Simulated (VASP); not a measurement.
# CuO (Cccm) in VASP: settings compared, part 2 of 3

VASP 6.6.1. The steps go on from the part before.

**4. Equation of state, PBE, 10.39 Å³/atom (volume scaled by 0.94)**

Input file INCAR:

```
ALGO = Normal ; EDIFF = 1E-7
ENCUT = 520 ; GGA = PE
ISIF = 2 ; ISMEAR = -1
LASPH = T ; LCHARG = F
LREAL = F ; LWAVE = F
NBANDS = 25 ; NELM = 60
PREC = Accurate ; SIGMA = 0.05
```

Input file KPOINTS:

```
k-points
0
Gamma
  9 9 5
```

Input file POSCAR:

```
CuO
1.0
    1.9503245957     -2.1095876644      0.0000000000
    1.9503245957      2.1095876644      0.0000000000
    0.0000000000      0.0000000000      5.0506754463
Cu O
2 2
Direct
    0.5000000000      0.0000000000      0.0000000000
    0.0000000000      0.5000000000      0.5000000000
    0.5000000000      0.5000000000      0.2500000000
    0.5000000000      0.5000000000      0.7500000000
```

Potentials or basis: VASP PAW PBE potentials, release 64 (Cu, O).

Run with:

```sh
> cat potpaw_PBE.64/Cu/POTCAR potpaw_PBE.64/O/POTCAR > POTCAR
> mpirun -np 1 vasp_std > vasp.out
```

OUTCAR:

```text
EDIFF = 1E-7
   ENCUT = 520
   GGA = PE
   ISIF = 2
   ISMEAR = -1
   LASPH = T
   LREAL = F
   NELM = 60
   PREC = Accurate

 Found     75 irreducible k-points:

 Following reciprocal coordinates:
            Coordinates               Weight
  0.000000  0.000000  0.000000      1.000000
  0.111111  0.000000  0.000000      4.000000
  0.222222  0.000000  0.000000      4.000000
  0.333333  0.000000  0.000000      4.000000
  0.444444  0.000000  0.000000      4.000000
  0.111111  0.111111  0.000000      2.000000
   k-points           NKPTS =     75   k-points in BZ     NKDIM =     75   number of bands    NBANDS=     25
   number of dos      NEDOS =    301   number of ions     NIONS =      4
   total plane-waves  NPLWV =  23040
   dimension x,y,z NGX =    24 NGY =   24 NGZ =   40
   dimension x,y,z NGXF=    48 NGYF=   48 NGZF=   80
   ions per type =               2   2
   NGX,Y,Z   is equivalent  to a cutoff of  13.89, 13.89, 13.17 a.u.
   NGXF,Y,Z  is equivalent  to a cutoff of  27.78, 27.78, 26.33 a.u.
 SYSTEM =  unknown system
   PREC   = accura    normal or accurate (medium, high low for compatibility)
   ISTART =      0    job   : 0-new  1-cont  2-samecut
   ICHARG =      2    charge: 1-file 2-atom 10-const
   ISPIN  =      1    spin polarized calculation?
   LNONCOLLINEAR =      F non collinear calculations
   LSORBIT =      F    spin-orbit coupling
   LASPH  =      T    aspherical Exc in radial PAW
   ENCUT  =  520.0 eV  38.22 Ry    6.18 a.u.   5.34  5.34  9.39*2*pi/ulx,y,z
   NELM   =     60;   NELMIN=  2; NELMDL= -5     # of ELM steps
   EDIFF  = 0.1E-06   stopping-criterion for ELM
   LREAL  =      F    real-space projection
   EDIFFG = 0.1E-05   stopping-criterion for IOM
   NSW    =      0    number of steps for IOM
   IBRION =     -1    ionic relax: 0-MD 1-quasi-New 2-CG
   NFREE  =      0    steps in history (QN), initial steepest desc. (CG)
   ISIF   =      2    stress and relaxation
   ISYM   =      2    0-nonsym 1-usesym 2-fastsym
   POTIM  = 0.5000    time-step for ionic-motion
   TEBEG  =    0.0;   TEEND  =   0.0 temperature during run
   PSTRESS=    0.0 pullay stress
   NELECT =      34.0000    total number of electrons
   NUPDOWN=      -1.0000    fix difference up-down
   EMIN   =  10.00;   EMAX   =-10.00  energy-range for DOS
   EFERMI =   0.00;   METHOD = LEGACY
   ISMEAR =    -1;   SIGMA  =   0.05  broadening in eV -4-tet -1-fermi 0-gaus
   EFERMI_NEDOS =   21; number of points for ismear=-14 and -15
   IALGO  =     38    algorithm
   IMIX   =      4    mixing-type and parameters
     AMIX     =   0.40;   BMIX     =  1.00
     AMIX_MAG =   1.60;   BMIX_MAG =  1.00
  volume/ion in A,a.u.               =      10.39        70.12
  Fermi-wavevector in a.u.,A,eV,Ry     =   1.531110  2.893379 31.896123  2.344299
  Thomas-Fermi vector in A             =   2.638500
   LORBIT       =      0    0 simple, 1 ext, 2 COOP (PROOUT), +10 PAW based schemes
   GGA     = PE    functional components
   LHFCALC =     F    Hartree Fock is set to
   AEXX    =    0.0000 exact exchange contribution
   IVDW    =     0    specifies the selected vdW correction
   LEPSILON=     F    determine dielectric tensor
   LRPA    =     F    only Hartree local field effects (RPA)
 non-spin polarized calculation
  energy-cutoff  :      520.00
  volume of cell :       41.56
 maximum number of plane-waves:      1151
 NGX is ok and might be reduce to    24
   NGX = 11   NGY = 11   NGZ = 19

 number of electron      33.9999970 magnetization

 Free energy of the ion-electron system (eV)
  ---------------------------------------------------
  ext. energy  EPLUGINS =         0.00000000
  ---------------------------------------------------
  free energy    TOTEN  =       -19.59875189 eV

  energy without entropy =      -19.57975967  energy(sigma->0) =      -19.58925578

 E-fermi :   5.7139     XC(G=0): -11.6822

 val. band max:        5.7101424083   @ k =   0.2222   0.1111   0.0000
 cond. band min:       5.7683307148   @ k =   0.4444   0.0000   0.2000
 fundamental gap:      0.0581883065
 Fermi energy:         5.7139481058

 k-point     1 :       0.0000    0.0000    0.0000
  band No.  band energies     occupation
      1     -14.6453      2.00000
      2     -13.1733      2.00000
      3      -3.0012      2.00000
      4      -0.2215      2.00000
      5      -0.0507      2.00000
      6       1.6470      2.00000
[... 17 lines left out ...]
     24      20.7441      0.00000
     25      20.9213      0.00000

 k-point     2 :       0.1111    0.0000    0.0000
  band No.  band energies     occupation
      1     -14.5718      2.00000
      2     -13.1519      2.00000
      3      -2.8807      2.00000
      4      -0.2500      2.00000
      5      -0.0575      2.00000
      6       0.9617      2.00000
[... 17 lines left out ...]
     24      20.9188      0.00000
     25      20.9894      0.00000

 k-point     3 :       0.2222    0.0000    0.0000
  band No.  band energies     occupation
      1     -14.3789      2.00000
      2     -13.0975      2.00000
      3      -2.5599      2.00000
      4      -0.3472      2.00000
      5      -0.2012      2.00000
      6       0.0005      2.00000
[... 17 lines left out ...]
     24      20.8359      0.00000
     25      21.2845      0.00000

 k-point     4 :       0.3333    0.0000    0.0000
  band No.  band energies     occupation
      1     -14.1447      2.00000
      2     -13.0344      2.00000
      3      -2.1641      2.00000
      4      -1.2351      2.00000
      5      -0.3957      2.00000
      6       0.0959      2.00000
[... 17 lines left out ...]
     24      19.9464      0.00000
     25      21.0199      0.00000

 k-point     5 :       0.4444    0.0000    0.0000
  band No.  band energies     occupation
      1     -13.9821      2.00000
      2     -12.9927      2.00000
      3      -1.9037      2.00000
      4      -1.8158      2.00000
      5      -0.3573      2.00000
      6       0.1635      2.00000
[... 17 lines left out ...]
     24      18.5941      0.00000
     25      20.7575      0.00000

 k-point     6 :       0.1111    0.1111    0.0000
  band No.  band energies     occupation
      1     -14.4940      2.00000
      2     -13.1283      2.00000
      3      -2.7531      2.00000
      4      -0.2850      2.00000
      5      -0.0796      2.00000
      6       0.7478      2.00000
[... 17 lines left out ...]
     24      20.1166      0.00000
     25      20.9669      0.00000

 [... further k-points ...]

------------------------ aborting loop because EDIFF is reached ----------------------------------------

  FORCE on cell =-STRESS in cart. coord.  units (eV):
  Direction    XX          YY          ZZ          XY          YZ          ZX
  --------------------------------------------------------------------------------------
  -------------------------------------------------------------------------------------
  Total        3.1339446      3.1474762      4.2920189      0.0000000      0.0000000      0.0000000
  in kB      120.8141941    121.3358423    165.4581912      0.0000000      0.0000000      0.0000000
  external PRESSURE =     135.8694092 kB  Pullay stress =       0.0000000 kB

 VOLUME and BASIS-vectors are now :
 -----------------------------------------------------------------------------
  energy-cutoff  :      520.00
  volume of cell :       41.56
      direct lattice vectors                 reciprocal lattice vectors
     1.950324596 -2.109587664  0.000000000     0.256367582 -0.237013142  0.000000000
     1.950324596  2.109587664  0.000000000     0.256367582  0.237013142  0.000000000
     0.000000000  0.000000000  5.050675446     0.000000000  0.000000000  0.197993320

 POSITION                                       TOTAL-FORCE (eV/Angst)
 -----------------------------------------------------------------------------------
      0.97516     -1.05479      0.00000        -0.000000      0.000000      0.000000
      0.97516      1.05479      2.52534         0.000000      0.000000      0.000000
      1.95032      0.00000      1.26267         0.000000     -0.000000      0.000000
      1.95032      0.00000      3.78801         0.000000     -0.000000      0.000000
 -----------------------------------------------------------------------------------
    total drift:                                0.000000     -0.000000     -0.000000

  FREE ENERGIE OF THE ION-ELECTRON SYSTEM (eV)
  ---------------------------------------------------
  free  energy   TOTEN  =       -19.5987518928 eV

  energy  without entropy=      -19.5797596736  energy(sigma->0) =      -19.58925578
```

stdout:

```text
POSCAR found type information on POSCAR CuO
 POSCAR found :  2 types and       4 ions
 scaLAPACK will be used
 LDA part: xc-table for (Slater+PW92), standard interpolation
 POSCAR, INCAR and KPOINTS ok, starting setup
 FFT: planning ... GRIDC
 FFT: planning ... GRID_SOFT
 FFT: planning ... GRID
 WAVECAR not read
 entering main loop
```

It took 36 s on 1 thread of Intel Xeon 6975P-C (Granite Rapids), shared host; peak memory 0.2 GiB.

What came out:

```
Free energy            : -19.5988 eV
Pressure               : 13.6 GPa
Band gap on the k mesh : none (metal or under the smearing width)
```

Caveat: the run has no spin polarisation; semilocal functionals often make such compounds metallic where correlation or magnetic order opens a gap, which also shifts bond lengths.

**5. Equation of state, PBE, 10.61 Å³/atom (volume scaled by 0.96)**

Input file INCAR:

```
SYSTEM = CuO
PREC     = Accurate       ! precision mode
ENCUT    = 520            ! plane-wave cutoff, eV
EDIFF    = 1E-7           ! SCF threshold, eV
ISMEAR   = -1             ! smearing method
SIGMA    = 0.05           ! smearing width, eV
LREAL    = .FALSE.        ! projectors in reciprocal space
LASPH    = .TRUE.         ! aspherical terms in the spheres
NELM     = 100            ! most SCF steps
ALGO     = Normal         ! electronic algorithm
ISIF     = 2              ! what is computed and relaxed
LWAVE    = .FALSE.        ! write WAVECAR
LCHARG   = .FALSE.        ! write CHGCAR
GGA      = PE             ! functional
NBANDS   = 25             ! bands
```

Input file KPOINTS:

```
regular mesh
0
G
  9 9 5
  0 0 0
```

Input file POSCAR:

```
CuO
1.0
    1.9640597285     -2.1244444051      0.0000000000
    1.9640597285      2.1244444051      0.0000000000
    0.0000000000      0.0000000000      5.0862447552
Cu O
2 2
Direct
    0.5000000000      0.0000000000      0.0000000000
    0.0000000000      0.5000000000      0.5000000000
    0.5000000000      0.5000000000      0.2500000000
    0.5000000000      0.5000000000      0.7500000000
```

Run with:

```sh
> cat potpaw_PBE.64/Cu/POTCAR potpaw_PBE.64/O/POTCAR > POTCAR
> mpirun -np 1 vasp_std > vasp.out
```

It took 33 s on 1 thread of Intel Xeon 6975P-C (Granite Rapids), shared host; peak memory 0.2 GiB.

It converged, with:

```yaml
Free_energy: -19.6631 eV
Pressure: 9.3 GPa
Band_gap_on_the_k_mesh: none (metal or under the smearing width)
```

Caveat: the run has no spin polarisation; semilocal functionals often make such compounds metallic where correlation or magnetic order opens a gap, which also shifts bond lengths.

**6. Equation of state, PBE, 10.83 Å³/atom (volume scaled by 0.98)**

Input file INCAR:

```
PREC = Accurate
ENCUT = 520
EDIFF = 1E-7
ISMEAR = -1
SIGMA = 0.05
LREAL = F
LASPH = T
NELM = 80
ALGO = Normal
ISIF = 2
LWAVE = F
LCHARG = F
GGA = PE
NBANDS = 25
```

Input file KPOINTS:

```
Automatic mesh
0
Gamma
  9 9 5
```

Input file POSCAR:

```
CuO
1.0
    1.9776053960     -2.1390962088      0.0000000000
    1.9776053960      2.1390962088      0.0000000000
    0.0000000000      0.0000000000      5.1213234137
Cu O
2 2
Direct
    0.5000000000      0.0000000000      0.0000000000
    0.0000000000      0.5000000000      0.5000000000
    0.5000000000      0.5000000000      0.2500000000
    0.5000000000      0.5000000000      0.7500000000
```

Potentials or basis: VASP PAW PBE potentials, release 64 (Cu, O).

Run with:

```sh
> cat potpaw_PBE.64/Cu/POTCAR potpaw_PBE.64/O/POTCAR > POTCAR
> mpirun -np 1 vasp_std > vasp.out
```

Wall time 34 s (1 thread of Intel Xeon 6975P-C (Granite Rapids), shared host); peak memory 0.2 GiB.

The run converged. Its results:

```
Free energy            : -19.7051 eV
Pressure               : 5.5 GPa
Band gap on the k mesh : none (metal or under the smearing width)
```

Caveat: the run has no spin polarisation; semilocal functionals often make such compounds metallic where correlation or magnetic order opens a gap, which also shifts bond lengths.

**7. Equation of state, PBE, 11.27 Å³/atom (volume scaled by 1.02)**

Input file INCAR:

```
ALGO = Normal
EDIFF = 1E-7
ENCUT = 520
GGA = PE
ISIF = 2
ISMEAR = -1
LASPH = T
LCHARG = F
LREAL = F
LWAVE = F
NBANDS = 25
NELM = 100
PREC = Accurate
SIGMA = 0.05
```

Input file KPOINTS:

```
k-points
0
Gamma
  9 9 5
```

Input file POSCAR:

```
CuO
1.0
    2.0041536028     -2.1678123362      0.0000000000
    2.0041536028      2.1678123362      0.0000000000
    0.0000000000      0.0000000000      5.1900742137
Cu O
2 2
Direct
    0.5000000000      0.0000000000      0.0000000000
    0.0000000000      0.5000000000      0.5000000000
    0.5000000000      0.5000000000      0.2500000000
    0.5000000000      0.5000000000      0.7500000000
```

Run with:

```sh
> cat potpaw_PBE.64/Cu/POTCAR potpaw_PBE.64/O/POTCAR > POTCAR
> mpirun -np 1 vasp_std > vasp.out
```

Run time: 38 s. Hardware: 1 thread of Intel Xeon 6975P-C (Granite Rapids), shared host; peak memory 0.2 GiB.

The run converged. Its results:

* Free energy: -19.7315 eV
* Pressure: -0.9 GPa
* Band gap on the k mesh: none (metal or under the smearing width)

Caveat: the run has no spin polarisation; semilocal functionals often make such compounds metallic where correlation or magnetic order opens a gap, which also shifts bond lengths.

**8. Equation of state, PBE, 11.50 Å³/atom (volume scaled by 1.04)**

Input file INCAR:

```
ALGO = Normal
EDIFF = 1E-7
ENCUT = 520
GGA = PE
ISIF = 2
ISMEAR = -1
LASPH = True
LCHARG = False
LREAL = False
LWAVE = False
NBANDS = 25
NELM = 100
PREC = Accurate
SIGMA = 0.05
```

KPOINTS is that of step 7.

Input file POSCAR:

```
CuO
1.0
    2.0171679519     -2.1818894341      0.0000000000
    2.0171679519      2.1818894341      0.0000000000
    0.0000000000      0.0000000000      5.2237769386
Cu O
2 2
Direct
    0.5000000000      0.0000000000      0.0000000000
    0.0000000000      0.5000000000      0.5000000000
    0.5000000000      0.5000000000      0.2500000000
    0.5000000000      0.5000000000      0.7500000000
```

Run with:

```sh
> cat potpaw_PBE.64/Cu/POTCAR potpaw_PBE.64/O/POTCAR > POTCAR
> mpirun -np 1 vasp_std > vasp.out
```

Run time: 38 s. Hardware: 1 thread of Intel Xeon 6975P-C (Granite Rapids), shared host; peak memory 0.2 GiB.

It converged, with:

* Free energy: -19.7199 eV
* Pressure: -3.7 GPa
* Band gap on the k mesh: none (metal or under the smearing width)

Caveat: the run has no spin polarisation; semilocal functionals often make such compounds metallic where correlation or magnetic order opens a gap, which also shifts bond lengths.

**9. Equation of state, PBE, 11.72 Å³/atom (volume scaled by 1.06)**

Input file INCAR:

```
PREC     = Accurate       # precision mode
ENCUT    = 520            # plane-wave cutoff, eV
EDIFF    = 1E-7           # SCF threshold, eV
ISMEAR   = -1             # smearing method
SIGMA    = 0.05           # smearing width, eV
LREAL    = F              # projectors in reciprocal space
LASPH    = T              # aspherical terms in the spheres
NELM     = 60             # most SCF steps
ALGO     = Normal         # electronic algorithm
ISIF     = 2              # what is computed and relaxed
LWAVE    = F              # write WAVECAR
LCHARG   = F              # write CHGCAR
GGA      = PE             # functional
NBANDS   = 25             # bands
```

Input file KPOINTS:

```
Automatic mesh
0
Gamma
  9 9 5
```

Input file POSCAR:

```
CuO
1.0
    2.0300165018     -2.1957871937      0.0000000000
    2.0300165018      2.1957871937      0.0000000000
    0.0000000000      0.0000000000      5.2570503003
Cu O
2 2
Direct
    0.5000000000      0.0000000000      0.0000000000
    0.0000000000      0.5000000000      0.5000000000
    0.5000000000      0.5000000000      0.2500000000
    0.5000000000      0.5000000000      0.7500000000
```

Potentials or basis: VASP PAW PBE potentials, release 64 (Cu, O).

Run with:

```sh
> cat potpaw_PBE.64/Cu/POTCAR potpaw_PBE.64/O/POTCAR > POTCAR
> mpirun -np 1 vasp_std > vasp.out
```

Run time: 41 s. Hardware: 1 thread of Intel Xeon 6975P-C (Granite Rapids), shared host; peak memory 0.2 GiB.

The run converged. Its results:

| Quantity | Value |
| --- | --- |
| Free energy | -19.6940 eV |
| Pressure | -6.1 GPa |
| Band gap on the k mesh | none (metal or under the smearing width) |

Caveat: the run has no spin polarisation; semilocal functionals often make such compounds metallic where correlation or magnetic order opens a gap, which also shifts bond lengths.

**10. Equation of state, PBE**

Potentials or basis: VASP PAW PBE potentials, release 64 (Cu, O).

No new run: the results of the series are fitted here.

Results:

```
Equilibrium volume                        : 11.22 Å³/atom
Bulk modulus at fixed shape and positions : 150 GPa
Pressure derivative of the bulk modulus   : 4.7
```

Energy against volume, from the lowest point:
```tsv
volume (Å³/atom)	energy (meV/atom)
10.390	33.20
10.611	17.11
10.832	6.61
11.053	1.08
11.274	0.00
11.496	2.90
11.717	9.37
```

Caveat: the cell was scaled at fixed shape and fractional positions, which overstates the stiffness of a crystal with free parameters, most of all of layers and chains; the run has no spin polarisation.

**11. Single point, PBEsol**

Changes to INCAR since step 9:

```diff
@@ -12,3 +12,3 @@
 LCHARG   = F              # write CHGCAR
-GGA      = PE             # functional
+GGA      = PS             # functional
 NBANDS   = 25             # bands
```

Input file KPOINTS:

```
regular mesh
0
Gamma
  9 9 5
```

Input file POSCAR:

```
CuO
1.0
    1.9909680000     -2.1535500000      0.0000000000
    1.9909680000      2.1535500000      0.0000000000
    0.0000000000      0.0000000000      5.1559280000
Cu O
2 2
Direct
    0.5000000000      0.0000000000      0.0000000000
    0.0000000000      0.5000000000      0.5000000000
    0.5000000000      0.5000000000      0.2500000000
    0.5000000000      0.5000000000      0.7500000000
```

Run with:

```sh
> cat potpaw_PBE.64/Cu/POTCAR potpaw_PBE.64/O/POTCAR > POTCAR
> mpirun -np 1 vasp_std > vasp.out
```

It took 32 s on 1 thread of Intel Xeon 6975P-C (Granite Rapids), shared host; peak memory 0.2 GiB.

It converged, with:

* Free energy: -21.4570 eV
* Pressure: -5.4 GPa
* Band gap on the k mesh: none (metal or under the smearing width)

Stress tensor (GPa, compression positive):
```
-3.98  0.00  0.00
 0.00 -5.46  0.00
 0.00  0.00 -6.69
```

Levels at points of the mesh, in eV from the Fermi level:
```
           k point  band 14  band 15  band 16  band 17  band 18  band 19  band 20  band 21
(0.00, 0.00, 0.00)    -2.33    -2.26    -1.86     0.61     0.79     1.39     6.03     7.28
```

Caveat: the PAW data sets were made with another functional, which shifts forces and pressure a little; the run has no spin polarisation; semilocal functionals often make such compounds metallic where correlation or magnetic order opens a gap, which also shifts bond lengths. With open d or f shells a metallic result of PBEsol can be an artefact of self-interaction; +U or a hybrid may open a gap.

**12. Equation of state, PBEsol, 10.39 Å³/atom (volume scaled by 0.94)**

INCAR is that of step 11.

KPOINTS is that of step 11.

Input file POSCAR:

```
CuO
1.0
    1.9503245957     -2.1095876644      0.0000000000
    1.9503245957      2.1095876644      0.0000000000
    0.0000000000      0.0000000000      5.0506754463
Cu O
2 2
Direct
    0.5000000000      0.0000000000      0.0000000000
    0.0000000000      0.5000000000      0.5000000000
    0.5000000000      0.5000000000      0.2500000000
    0.5000000000      0.5000000000      0.7500000000
```

Potentials or basis: VASP PAW PBE potentials, release 64 (Cu, O).

Run with:

```sh
> cat potpaw_PBE.64/Cu/POTCAR potpaw_PBE.64/O/POTCAR > POTCAR
> mpirun -np 1 vasp_std > vasp.out
```

Wall time 33 s (1 thread of Intel Xeon 6975P-C (Granite Rapids), shared host); peak memory 0.19 GiB.

It converged, with:

| Property | Result |
| --- | --- |
| Free energy | -21.4594 eV |
| Pressure | 5.2 GPa |
| Band gap on the k mesh | none (metal or under the smearing width) |

Caveat: the PAW data sets were made with another functional, which shifts forces and pressure a little; the run has no spin polarisation; semilocal functionals often make such compounds metallic where correlation or magnetic order opens a gap, which also shifts bond lengths.

(Part 2 of 3 ends here.)
